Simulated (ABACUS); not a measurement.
## Th in ABACUS: convergence with radial spacing of the orbitals

Th:

```xyz
1
Lattice="-2.0550 2.0550 2.0550 2.0550 -2.0550 2.0550 2.0550 2.0550 -2.0550" Properties=species:S:1:pos:R:3 pbc="T T T"
Th    0.0000    0.0000    0.0000
```

This isn't the form of Th at room conditions, which is fcc.

- Program: ABACUS 3.10.1
- Task: convergence study
- Functional: PBE
- Potentials or basis: PseudoDojo NC SR 0.4.1 PBE standard, unnamed-code NC actinides
- Cutoff: 1361 eV
- Density cutoff: 5442 eV
- Basis: TZDP LCAO (the cutoffs set its grid)
- k mesh: 8 × 8 × 8
- Occupations: marzari-vanderbilt, width 0.1 eV
- Spin: no spin polarisation

These are the settings of the first run; the series varies radial spacing of the orbitals, with any setting tied to it.

Hardware: 4 MPI ranks on Intel(R) Xeon(R) Platinum 8375C CPU @ 2.90GHz (Ice Lake), on a shared host.

| radial spacing of the orbitals | energy less the tightest run, at zero smearing (meV/atom) | SCF cycles | CPU time (s) |
| --- | --- | --- | --- |
| 0.08 bohr | 0.00 | 7 | 63 |
| 0.04 bohr | 0.00 | 7 | 56 |
| 0.02 bohr | 0.00 | 7 | 62 |
| 0.01 bohr | 0.00 | 7 | 58 |
| 0.005 bohr | 0.00 | 7 | 57 |

Against the tightest run, the energy stays within 1 meV/atom from 0.08 bohr on. The tightest run that finished is the yardstick and may itself not be fully converged.

Caveat, for the tightest run too: the atomic orbitals were generated for these runs and aren't a published set.
